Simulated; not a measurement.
TiBr₃ (P-1): does the start matter?

Computed with an electronic-structure code (plane waves, PAW): PBE+U, U = 4.0 eV, J = 0.5 eV (Liechtenstein form) on Ti d, fully localised double counting, scalar-relativistic datasets, 420 eV, PAW set soft_2, 4×4×3 mesh, Gaussian smearing of 0.05 eV.

```yaml
crystal:
  lattice:
    - [6.42400, 0.00000, 0.00000]
    - [3.20732, 5.58220, 0.00000]
    - [3.19360, 1.85874, 6.22139]
  atoms:
    - { symbol: Ti, position: [0.33700, 0.82550, 0.99860] }
    - { symbol: Ti, position: [0.66300, 0.17450, 0.00140] }
    - { symbol: Br, position: [0.08110, 0.92360, 0.75830] }
    - { symbol: Br, position: [0.91890, 0.07640, 0.24170] }
    - { symbol: Br, position: [0.26160, 0.41970, 0.24320] }
    - { symbol: Br, position: [0.73840, 0.58030, 0.75680] }
    - { symbol: Br, position: [0.57580, 0.76320, 0.24170] }
    - { symbol: Br, position: [0.42420, 0.23680, 0.75830] }
```

The structure is that of a cell as deposited in COD, unrelaxed.

Cell and atoms stay fixed, and the cell was started in 11 ways, of which 1 didn't converge and is left out, without spin–orbit coupling. The starts were built for 1 d electron on Ti, a formal count that the converged states needn't keep. Starting moments of the plain starts: Ti1 1.00; Ti2 -1.00 μB (atoms counted from 1).

Energies count from the lowest free state found; constrained states (a lock kept on the moments, or spin off) can lie above or below free ones. A natural orbital (eigenvector of a shell's occupation matrix) is counted as filled above 0.75 (0.9 in a metal) and as partly filled from 0.35 up to that; ↑ and ↓ are the spin channels.

| state | reached from | ΔE (meV/atom) | gap (eV) | P (GPa) | cell spin moment (μB) | site spin moments (μB) | shell filling | Hubbard energy (eV/cell) | flags |
| --- | --- | --- | --- | --- | --- | --- | --- | --- | --- |
| 1 | random orbitals: single harmonics, high spin (draw 1); random orbitals: pairs of harmonics, high spin (draw 8); random orbitals: random mixtures, high spin (draw 5); 7 more | 0.0 | 2.33 | 2.8 | 0.00 | Ti 0.85, -0.85 | Ti 1↑ 0↓, 2.43 e; Ti 0↑ 1↓, 2.43 e | 3.88 | – |

The lowest free state (state 1) has a gap of 2.33 eV. Its natural occupations are Ti1 spin up: 0.09 0.10 0.22 0.32 0.99; Ti1 spin down: 0.05 0.08 0.08 0.22 0.27; Ti2 spin up: 0.05 0.08 0.08 0.22 0.27; Ti2 spin down: 0.09 0.10 0.22 0.32 0.99. Since all bands are wholly filled or empty, the fractional occupations (0.08, 0.09, 0.10, 0.22, 0.27, 0.32) come from mixing of the shell with the neighbours' orbitals (covalency), not from partly filled bands.

All 10 free starts end within 3 meV/atom of the lowest, but the starts that were left out might have ended elsewhere.

Every start opposed the Ti moments, so their parallel order wasn't tried.

In the lowest free state the fixed cell carries a pressure of 2.8 GPa (the cell is smaller than this level of theory would relax to) and forces up to 0.29 eV/Å; relaxing would change energies and could change the order of close states.

A still lower state can't be excluded. U is one value of a scan, not fitted to this compound, so the states needn't resemble the real material's. Gaps are Kohn–Sham gaps over the k-mesh alone and may be smaller between its points. Site moments are integrated in small spheres and here fall short of the shell's N↑ − N↓.

Run times: 10 timed runs behind this (inputs of 8 atoms) took 32 s to 3.1 min of wall time each (median 1.7 min), on 4 threads of Arm Neoverse V2. Launch command: `dft run input.yaml --threads 4 --pin off --max-ram 6144MiB --backend cpu --events-out ev --progress --plain --runs-dir out`. The hosts were shared with other jobs. The program was a development build.
